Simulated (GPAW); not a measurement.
Crystal: Zn.

```
Zn
1.0
    -1.56904    1.56904    1.56904
     1.56904   -1.56904    1.56904
     1.56904    1.56904   -1.56904
Zn
1
Direct
  0.00000 0.00000 0.00000
```

This isn't the form of Zn at room conditions, which is hcp.

```yaml
Program: GPAW 26.7.0
Task: relaxation of cell and atoms
Functional: PBEsol
Dispersion: D3(BJ)+ATM
Potentials_or_basis: PAW data sets generated in the run's folder for this functional
Cutoff: 600 eV
Basis: pw
k_mesh: 12 × 12 × 12
Occupations: fermi-dirac, width 0.05 eV
Spin: no spin polarisation
```

At the start: pressure -8.4 GPa; volume 15.45 Å³/atom.

Question: How do energy, volume and symmetry change on relaxing?

Answer: Over 5 steps the energy falls by 53.4 meV/atom and the volume is 13.69 Å³/atom (-11.4 %); space group Im-3m (No. 229, to 0.05 Å).

Step by step:
| step | energy change (eV) | largest force (eV/Å) | pressure (GPa) | volume (Å³) |
| --- | --- | --- | --- | --- |
| 1 | 0.0000 | 0.0000 | -8.41 | 15.45 |
| 2 | -0.0247 | 0.0000 | -6.65 | 14.92 |
| 3 | -0.0504 | 0.0000 | 2.74 | 13.34 |
| 4 | -0.0533 | 0.0000 | -0.44 | 13.75 |
| 5 | -0.0534 | 0.0000 | -0.01 | 13.69 |

Final structure:
```yaml
crystal:
  lattice:
    - [-1.50700, 1.50700, 1.50700]
    - [1.50700, -1.50700, 1.50700]
    - [1.50700, 1.50700, -1.50700]
  atoms:
    - { symbol: Zn, position: [0.00000, 0.00000, 0.00000] }
```

Caveat: the real-space grid changes only in steps as the cell moves; pairwise dispersion overbinds metals, which lowers pressure and volume.

Run time: the GPAW run behind this took 37 s of wall time on one thread of Arm Neoverse V2. The host was shared, so the time is rough.
